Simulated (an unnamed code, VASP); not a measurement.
**Two plane-wave programs on TiSi2**

INCAR

```
SYSTEM = TiSi2
ALGO     = Normal         ! electronic algorithm
EDIFF    = 1E-6           ! SCF threshold, eV
EDIFFG   = -0.01          ! ionic threshold
ENCUT    = 600            ! plane-wave cutoff, eV
IBRION   = 2              ! ionic algorithm
ISIF     = 3              ! what is computed and relaxed
ISMEAR   = -1             ! smearing method
LASPH    = .True.         ! aspherical terms in the spheres
LCHARG   = .False.        ! write CHGCAR
LREAL    = .False.        ! projectors in reciprocal space
LWAVE    = .False.        ! write WAVECAR
NELM     = 80             ! most SCF steps
NSW      = 60             ! ionic steps
PREC     = Accurate       ! precision mode
SIGMA    = 0.05           ! smearing width, eV
```

Contents of KPOINTS:

```
k-points
0
Gamma
  5 5 5
  0 0 0
```

Contents of POSCAR:

```
TiSi2
1.0
    0.0000000000      4.1175163063      4.2628978354
    2.3895119538      0.0000000000      4.2628978354
    2.3895119538      4.1175163063      0.0000000000
Ti Si
2 4
Direct
    0.7500000000      0.7500000000      0.7500000000
    0.5000000000      0.5000000000      0.5000000000
    0.4125656100      0.0874343900      0.4125656100
    0.0874343900      0.4125656100      0.0874343900
    0.1625656100      0.8374343900      0.1625656100
    0.8374343900      0.1625656100      0.8374343900
```

Contents of input.yaml:

```yaml
crystal:
  lattice:
    - [0.0, 4.1175163063, 4.2628978354]
    - [2.3895119538, 0.0, 4.2628978354]
    - [2.3895119538, 4.1175163063, 0.0]
  atoms:
    - { symbol: Ti, position: [0.75, 0.75, 0.75] }
    - { symbol: Ti, position: [0.5, 0.5, 0.5] }
    - { symbol: Si, position: [0.41256561, 0.08743439, 0.41256561] }
    - { symbol: Si, position: [0.08743439, 0.41256561, 0.08743439] }
    - { symbol: Si, position: [0.16256561, 0.83743439, 0.16256561] }
    - { symbol: Si, position: [0.83743439, 0.16256561, 0.83743439] }
hamiltonian:
  xc: lda
  pseudopotentials: { kind: paw }
kpoints:
  mp_grid: { grid: [5, 5, 5] }
scf:
  occupations: { method: fermi_dirac, width: 0.05 }
output:
  forces: true
  stress: true
  eigenvalues: true
relax:
  f_tol: 0.01
  max_steps: 40
  cell: { stress_tol: 0.05 }
```

The cell is a database's computed one.

Alike in both runs: task relaxation of cell and atoms; functional LDA; k mesh 5 × 5 × 5; occupations fermi-dirac, width 0.05 eV; no spin polarisation.

|  | VASP | unnamed code |
| --- | --- | --- |
| version | VASP 6.6.1 | unnamed code |
| potentials or method | VASP PAW LDA potentials, release 64 (Ti_sv, Si) | unnamed-code PAW |
| plane-wave cutoff (eV) | 600 | 420 |
| valence electrons in the cell | 40 | 40 |

```tsv
	VASP	unnamed code	unnamed code less VASP
gap on the k mesh at the Fermi level, each at its own relaxed structure (eV)	none	none	-
relaxed volume (Å³/atom)	13.51	13.49	-0.018
relaxed cell length with the largest relative difference (Å)	5.866	5.863	-0.0030
energy change over the relaxation (meV/atom)	-8	-8	-0.6
```

A gap of «none» marks a metal or a gap that the smearing closes.

Caveats: the plane-wave basis is chosen anew once the cell has moved, so the energies of steps on either side of that aren't comparable (unnamed code); the PAW data sets come from PBE, with cores solved anew for the run's functional, which leaves a small shift of forces and pressure (unnamed code).

Cost of the runs:

- unnamed code: 11 s of wall time on 2 threads of an Arm Neoverse V2, started by `dft run input.yaml --threads 2 --pin off --max-ram 5632MiB --backend cpu --events-out ev --progress --plain --runs-dir out`.

Each run was timed once on a host shared with other jobs, which can slow it. The unnamed code's time covers its whole relaxation, of 6 steps. The unnamed code was a development build. These times show the scale of the cost.
